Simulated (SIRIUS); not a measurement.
# TiAu (Pm-3m) in SIRIUS: reference runs

Reference runs on TiAu: the cell as given and a disturbed copy.

All numbers are computed with SIRIUS 7.12.0; they aren't measurements. Logs are shortened: lines on timing, memory, paths and dates and some standing lists are left out, and cuts for length are marked. The log counts tension as positive stress, the text compression.

### Step 1. The crystal as given

It takes space group Pm-3m (No. 221, cubic). The conventional cell has a = 3.254 Å, b = 3.254 Å, c = 3.254 Å, α = 90.00°, β = 90.00°, γ = 90.00°. Around Au (site symmetry m-3m) lie 8 Ti at 2.82 Å. Ti (site symmetry m-3m) has 8 Au at 2.82 Å as nearest neighbours.

Measurements of this composition are mostly on another form, of space group No. 51.

### Step 2. Single point, PBE

The input, sirius.json:

```json
{
  "control": {
    "processing_unit": "cpu",
    "std_evp_solver_name": "lapack",
    "gen_evp_solver_name": "lapack",
    "verbosity": 2,
    "print_forces": true,
    "ortho_rf": true,
    "use_second_variation": true,
    "rmt_max": 3.0,
    "num_bands_to_print": 24,
    "save_wf": true
  },
  "parameters": {
    "electronic_structure_method": "full_potential_lapwlo",
    "xc_functionals": ["XC_GGA_X_PBE", "XC_GGA_C_PBE"],
    "core_relativity": "dirac",
    "valence_relativity": "iora",
    "num_fv_states": 34,
    "smearing": "fermi_dirac",
    "smearing_width": 0.0018374661,
    "pw_cutoff": 20,
    "gk_cutoff": 3.67,
    "lmax_apw": 11,
    "lmax_rho": 8,
    "lmax_pot": 8,
    "num_mag_dims": 0,
    "auto_rmt": 0,
    "ngridk": [8, 8, 8],
    "shiftk": [0, 0, 0],
    "num_dft_iter": 80,
    "energy_tol": 1e-07,
    "density_tol": 1e-05,
    "use_symmetry": true
  },
  "settings": {"tol_ne": 1e-10},
  "iterative_solver": {"type": "exact"},
  "mixer": {"type": "anderson", "beta": 0.5, "max_history": 8},
  "unit_cell": {
    "lattice_vectors": [[6.1491688095, 0.0, 0.0], [0.0, 6.1491688095, 0.0], [0.0, 0.0, 6.1491688095]],
    "atom_types": ["Au", "Ti"],
    "atom_files": {"Au": "Au.json", "Ti": "Ti.json"},
    "atoms": {"Au": [[0.0, 0.0, 0.0]], "Ti": [[0.5, 0.5, 0.5]]}
  }
}
```

The input, Au.json:

```json
{
  "name": "gold",
  "symbol": "Au",
  "number": 79,
  "mass": 196.966569,
  "rmin": 1e-06,
  "rmt": 2.65,
  "nrmt": 800,
  "rinf": 13.44,
  "core": "1s2s2p3s3p3d4s4p4d",
  "valence": [
    {"basis": [{"enu": 0.11, "dme": 0, "n": 0, "auto": 0}, {"enu": 0.11, "dme": 1, "n": 0, "auto": 0}]},
    {"l": 0, "n": 1, "basis": [{"enu": 0.21, "dme": 0, "n": 0, "auto": 0}]},
    {"l": 1, "n": 2, "basis": [{"enu": 0.21, "dme": 0, "n": 0, "auto": 0}]},
    {"l": 2, "n": 3, "basis": [{"enu": 0.21, "dme": 0, "n": 0, "auto": 0}]},
    {"l": 3, "n": 4, "basis": [{"enu": 0.21, "dme": 0, "n": 0, "auto": 0}]},
    {"l": 4, "n": 5, "basis": [{"enu": 0.21, "dme": 0, "n": 0, "auto": 0}]}
  ],
  "lo": [
    {"l": 0, "basis": [{"enu": 0.21, "dme": 0, "n": 0, "auto": 0}, {"enu": 0.21, "dme": 1, "n": 0, "auto": 0}]},
    {
      "l": 0,
      "basis": [{"enu": -3.5444, "dme": 0, "n": 5, "auto": 1}, {"enu": -3.5444, "dme": 1, "n": 5, "auto": 1}]
    },
    {
      "l": 0,
      "basis": [{"enu": -3.5444, "dme": 1, "n": 5, "auto": 1}, {"enu": 0.21, "dme": 0, "n": 0, "auto": 0}]
    },
    {"l": 0, "basis": [{"enu": 0.21, "dme": 0, "n": 0, "auto": 0}, {"enu": 2.4884, "dme": 0, "n": 0, "auto": 0}]},
    {"l": 1, "basis": [{"enu": 0.21, "dme": 0, "n": 0, "auto": 0}, {"enu": 0.21, "dme": 1, "n": 0, "auto": 0}]},
    {
      "l": 1,
      "basis": [{"enu": -1.7679, "dme": 0, "n": 5, "auto": 1}, {"enu": -1.7679, "dme": 1, "n": 5, "auto": 1}]
    },
    {
      "l": 1,
      "basis": [{"enu": -1.7679, "dme": 1, "n": 5, "auto": 1}, {"enu": 0.21, "dme": 0, "n": 0, "auto": 0}]
    },
    {"l": 1, "basis": [{"enu": 0.21, "dme": 0, "n": 0, "auto": 0}, {"enu": 2.8301, "dme": 0, "n": 0, "auto": 0}]},
    {"l": 2, "basis": [{"enu": 0.21, "dme": 0, "n": 0, "auto": 0}, {"enu": 0.21, "dme": 1, "n": 0, "auto": 0}]},
    {"l": 2, "basis": [{"enu": 0.21, "dme": 1, "n": 0, "auto": 0}, {"enu": 0.21, "dme": 2, "n": 0, "auto": 0}]},
    {"l": 2, "basis": [{"enu": 0.21, "dme": 0, "n": 0, "auto": 0}, {"enu": 2.4314, "dme": 0, "n": 0, "auto": 0}]},
    {"l": 3, "basis": [{"enu": 0.21, "dme": 0, "n": 0, "auto": 0}, {"enu": 0.21, "dme": 1, "n": 0, "auto": 0}]},
    {
      "l": 3,
      "basis": [{"enu": -2.5791, "dme": 0, "n": 4, "auto": 1}, {"enu": -2.5791, "dme": 1, "n": 4, "auto": 1}]
    },
    {
      "l": 3,
      "basis": [{"enu": -2.5791, "dme": 1, "n": 4, "auto": 1}, {"enu": 0.21, "dme": 0, "n": 0, "auto": 0}]
    },
    {"l": 3, "basis": [{"enu": 0.21, "dme": 0, "n": 0, "auto": 0}, {"enu": 3.5137, "dme": 0, "n": 0, "auto": 0}]},
    {"l": 4, "basis": [{"enu": 0.21, "dme": 0, "n": 0, "auto": 0}, {"enu": 0.21, "dme": 1, "n": 0, "auto": 0}]},
    {"l": 4, "basis": [{"enu": 0.21, "dme": 0, "n": 0, "auto": 0}, {"enu": 2.9441, "dme": 0, "n": 0, "auto": 0}]}
  ],
  "free_atom": [... radial grid and density of the free atom, the start of the SCF ...]
}
```

The input, Ti.json:

```json
{
  "name": "titanium",
  "symbol": "Ti",
  "number": 22,
  "mass": 47.867,
  "rmin": 1e-06,
  "rmt": 2.4,
  "nrmt": 800,
  "rinf": 17.51,
  "core": "1s2s2p",
  "valence": [
    {"basis": [{"enu": 0.11, "dme": 0, "n": 0, "auto": 0}, {"enu": 0.11, "dme": 1, "n": 0, "auto": 0}]},
    {"l": 0, "n": 1, "basis": [{"enu": 0.21, "dme": 0, "n": 0, "auto": 0}]},
    {"l": 1, "n": 2, "basis": [{"enu": 0.21, "dme": 0, "n": 0, "auto": 0}]},
    {"l": 2, "n": 3, "basis": [{"enu": 0.21, "dme": 0, "n": 0, "auto": 0}]},
    {"l": 3, "n": 4, "basis": [{"enu": 0.21, "dme": 0, "n": 0, "auto": 0}]}
  ],
  "lo": [
    {"l": 0, "basis": [{"enu": 0.21, "dme": 0, "n": 0, "auto": 0}, {"enu": 0.21, "dme": 1, "n": 0, "auto": 0}]},
    {
      "l": 0,
      "basis": [{"enu": -1.9103, "dme": 0, "n": 3, "auto": 1}, {"enu": -1.9103, "dme": 1, "n": 3, "auto": 1}]
    },
    {
      "l": 0,
      "basis": [{"enu": -1.9103, "dme": 1, "n": 3, "auto": 1}, {"enu": 0.21, "dme": 0, "n": 0, "auto": 0}]
    },
    {"l": 0, "basis": [{"enu": 0.21, "dme": 0, "n": 0, "auto": 0}, {"enu": 2.9878, "dme": 0, "n": 0, "auto": 0}]},
    {"l": 1, "basis": [{"enu": 0.21, "dme": 0, "n": 0, "auto": 0}, {"enu": 0.21, "dme": 1, "n": 0, "auto": 0}]},
    {
      "l": 1,
      "basis": [{"enu": -1.0503, "dme": 0, "n": 3, "auto": 1}, {"enu": -1.0503, "dme": 1, "n": 3, "auto": 1}]
    },
    {
      "l": 1,
      "basis": [{"enu": -1.0503, "dme": 1, "n": 3, "auto": 1}, {"enu": 0.21, "dme": 0, "n": 0, "auto": 0}]
    },
    {"l": 1, "basis": [{"enu": 0.21, "dme": 0, "n": 0, "auto": 0}, {"enu": 3.4044, "dme": 0, "n": 0, "auto": 0}]},
    {"l": 2, "basis": [{"enu": 0.21, "dme": 0, "n": 0, "auto": 0}, {"enu": 0.21, "dme": 1, "n": 0, "auto": 0}]},
    {"l": 2, "basis": [{"enu": 0.21, "dme": 1, "n": 0, "auto": 0}, {"enu": 0.21, "dme": 2, "n": 0, "auto": 0}]},
    {"l": 2, "basis": [{"enu": 0.21, "dme": 0, "n": 0, "auto": 0}, {"enu": 2.9183, "dme": 0, "n": 0, "auto": 0}]},
    {"l": 3, "basis": [{"enu": 0.21, "dme": 0, "n": 0, "auto": 0}, {"enu": 0.21, "dme": 1, "n": 0, "auto": 0}]},
    {"l": 3, "basis": [{"enu": 0.21, "dme": 0, "n": 0, "auto": 0}, {"enu": 3.2308, "dme": 0, "n": 0, "auto": 0}]}
  ],
  "free_atom": [... radial grid and density of the free atom, the start of the SCF ...]
}
```

The input, sirius_start.json:

```json
{
  "control": {
    "processing_unit": "cpu",
    "std_evp_solver_name": "lapack",
    "gen_evp_solver_name": "lapack",
    "verbosity": 1,
    "print_forces": false,
    "ortho_rf": true,
    "use_second_variation": true,
    "rmt_max": 3.0,
    "num_bands_to_print": 24,
    "save_wf": false
  },
  "parameters": {
    "electronic_structure_method": "full_potential_lapwlo",
    "xc_functionals": ["XC_LDA_X", "XC_LDA_C_PW"],
    "core_relativity": "dirac",
    "valence_relativity": "iora",
    "num_fv_states": 34,
    "smearing": "fermi_dirac",
    "smearing_width": 0.0055123983,
    "pw_cutoff": 20,
    "gk_cutoff": 2.93,
    "lmax_apw": 11,
    "lmax_rho": 8,
    "lmax_pot": 8,
    "num_mag_dims": 0,
    "auto_rmt": 0,
    "ngridk": [3, 3, 3],
    "shiftk": [0, 0, 0],
    "num_dft_iter": 30,
    "energy_tol": 0.01,
    "density_tol": 0.05,
    "use_symmetry": true
  },
  "settings": {"tol_ne": 1e-10},
  "iterative_solver": {"type": "exact"},
  "mixer": {"type": "anderson", "beta": 0.5, "max_history": 8},
  "unit_cell": {
    "lattice_vectors": [[6.1491688095, 0.0, 0.0], [0.0, 6.1491688095, 0.0], [0.0, 0.0, 6.1491688095]],
    "atom_types": ["Au", "Ti"],
    "atom_files": {"Au": "Au.json", "Ti": "Ti.json"},
    "atoms": {"Au": [[0.0, 0.0, 0.0]], "Ti": [[0.5, 0.5, 0.5]]}
  }
}
```

Potentials or basis: all-electron FP-LAPW, apw+lo standard.

Started as:

```
OMP_NUM_THREADS=1 sirius.scf --input=sirius_start.json --output=start.json
OMP_NUM_THREADS=1 sirius.scf --input=sirius.json --output=output.json --task=1
```

Log:

```text
[info] SIRIUS version : 7.12.0
[info] number of MPI ranks           : 1
[info] MPI grid                      : 1 1
[info] maximum number of OMP threads : 1
[fft] FFT context for density and potential
[fft] =====================================
[fft]   plane wave cutoff                     : 20
[fft]   grid size                             : 45 45 45   total : 91125
[fft]   grid limits                           : -22 22   -22 22   -22 22
[fft]   number of G-vectors within the cutoff : 31439
[fft]   number of G-shells                    : 850
[fft] FFT context for coarse grid
[fft] =====================================
[fft]   plane wave cutoff                     : 7.34
[fft]   grid size                             : 18 18 18   total : 5832
[fft]   grid limits                           : -8 9   -8 9   -8 9
[fft]   number of G-vectors within the cutoff : 1551
[fft]   number of G-shells                    : 63
[unit cell] lattice vectors
[unit cell]   a1 :       6.1491688095      0.0000000000      0.0000000000
[unit cell]   a2 :       0.0000000000      6.1491688095      0.0000000000
[unit cell]   a3 :       0.0000000000      0.0000000000      6.1491688095
[unit cell] reciprocal lattice vectors
[unit cell]   b1 :       1.0217942460      0.0000000000      0.0000000000
[unit cell]   b2 :       0.0000000000      1.0217942460      0.0000000000
[unit cell]   b3 :       0.0000000000      0.0000000000      1.0217942460
[unit cell] unit cell volume :       232.51407464 [a.u.^3]
[unit cell] 1/sqrt(omega)    :         0.06558060
[unit cell] MT volume        :       135.85765071 (58.43%)
[unit cell] IT volume        :        96.65642393 (41.57%)
[unit cell] number of atom types : 2
[unit cell] type id : 0 symbol : Au mt_radius :   2.650000 num_atoms : 1
[unit cell] type id : 1 symbol : Ti mt_radius :   2.400000 num_atoms : 1
[unit cell] total number of atoms : 2
[unit cell] number of symmetry classes : 2
[unit cell] atom id  type id  class id             position                      vector_field
[unit cell] ------------------------------------------------------------------------------------------
[... 401 lines left out ...]
[generate_core_charge_density] atom class : 0
[generate_core_charge_density]   n,l,k : 1 0 1  energy :       -2963.78844431
[generate_core_charge_density]   n,l,k : 2 0 1  energy :        -522.20240584
[generate_core_charge_density]   n,l,k : 2 1 1  energy :        -500.66860826
[generate_core_charge_density]   n,l,k : 2 1 2  energy :        -433.19453566
[generate_core_charge_density]   n,l,k : 3 0 1  energy :        -122.94960383
[generate_core_charge_density]   n,l,k : 3 1 1  energy :        -113.28573614
[generate_core_charge_density]   n,l,k : 3 1 2  energy :         -98.39452796
[generate_core_charge_density]   n,l,k : 3 2 2  energy :         -82.38631899
[generate_core_charge_density]   n,l,k : 3 2 3  energy :         -79.18632850
[generate_core_charge_density]   n,l,k : 4 0 1  energy :         -26.38294488
[generate_core_charge_density]   n,l,k : 4 1 1  energy :         -22.26325793
[... 37 lines left out ...]
[find] valence_eval_sum               :     -60.42900676
[find] core_eval_sum                  :  -12154.51353894
[find] kinetic energy                 :   22747.25380440
[find] enuc                           :  -25026.73487680
[find] <rho|V^{XC}>                   :    -532.98173219
[find] <rho|E^{XC}>                   :    -407.67048623
[find] <mag|B^{XC}>                   :       0.00000000
[find] <rho|V^{H}>                    :  -34429.21461789
[find] smearing (-TS)                 :      -0.00123125
[find] SCF correction                 :      -0.00000212
[find] Total energy                   :  -19901.75886970 (Ha),  -39803.51773941 (Ry)
[find] Free energy (E-TS)             :  -19901.76010095 (Ha),  -39803.52020191 (Ry)
[find] band gap (eV)                  :       0.00000000
[find] Efermi                         :       0.33125319
[find] iteration : 10, RMS (target) : 2.1133e-07 (1.0000e-05) , energy difference (target) : 3.8577e-08 (1.0000e-07)
[find] converged after 11 SCF iterations!
[find] Charges and magnetic moments
[find] --------------------------------------------------------------------------------
[find] atom      charge    core leakage
[find] --------------------------------------------------------------------------------
[find]    0   78.043221    8.371409e-09
[find]    1   20.236835    5.911951e-10
[find] total core leakage    : 8.96260408e-09
[find] interstitial charge   : 2.719940
[find] total charge          : 100.999996
[find] Energy
[find] --------------------------------------------------------------------------------
[find] valence_eval_sum               :     -60.42900676
[find] core_eval_sum                  :  -12154.51353894
[find] kinetic energy                 :   22747.25380440
[find] enuc                           :  -25026.73487680
[find] <rho|V^{XC}>                   :    -532.98173219
[find] <rho|E^{XC}>                   :    -407.67048623
[find] <mag|B^{XC}>                   :       0.00000000
[find] <rho|V^{H}>                    :  -34429.21461789
[find] smearing (-TS)                 :      -0.00123125
[find] SCF correction                 :      -0.00000212
[find] Total energy                   :  -19901.75886970 (Ha),  -39803.51773941 (Ry)
[find] Free energy (E-TS)             :  -19901.76010095 (Ha),  -39803.52020191 (Ry)
[find] band gap (eV)                  :       0.00000000
[find] Efermi                         :       0.33125319
[ground_state]
[ground_state] ==== total Forces in Ha/bohr =====
[ground_state] atom:    0, force:       0.0000000      0.0000000      0.0000000
[ground_state] atom:    1, force:       0.0000000      0.0000000      0.0000000
[ground_state] ==== contribution from density =====
[ground_state] atom:    0, force:       0.0000000      0.0000000      0.0000000
[ground_state] atom:    1, force:       0.0000000      0.0000000      0.0000000
[ground_state] ==== contribution from Hartree potential =====
[ground_state] atom:    0, force:       0.0000000      0.0000000      0.0000000
[ground_state] atom:    1, force:       0.0000000      0.0000000      0.0000000
[ground_state] ==== contribution from IBS =====
[ground_state] atom:    0, force:       0.0000000      0.0000000      0.0000000
[ground_state] atom:    1, force:       0.0000000      0.0000000      0.0000000
```

Wall time 87 s (1 thread of Arm Neoverse V2, shared host); peak memory 0.48 GiB.

Results:

```
Free energy                                       : -541554.4811 eV
Band gap on the k mesh                            : none (metal or under the smearing width)
All electrons inside the program's atomic spheres : Au 78.04; Ti 20.24 (radii Au 2.65, Ti 2.4 bohr)
```

Spin-orbit coupling is left out, which matters for the levels of Au.

(Continued in part 2 of 2.)
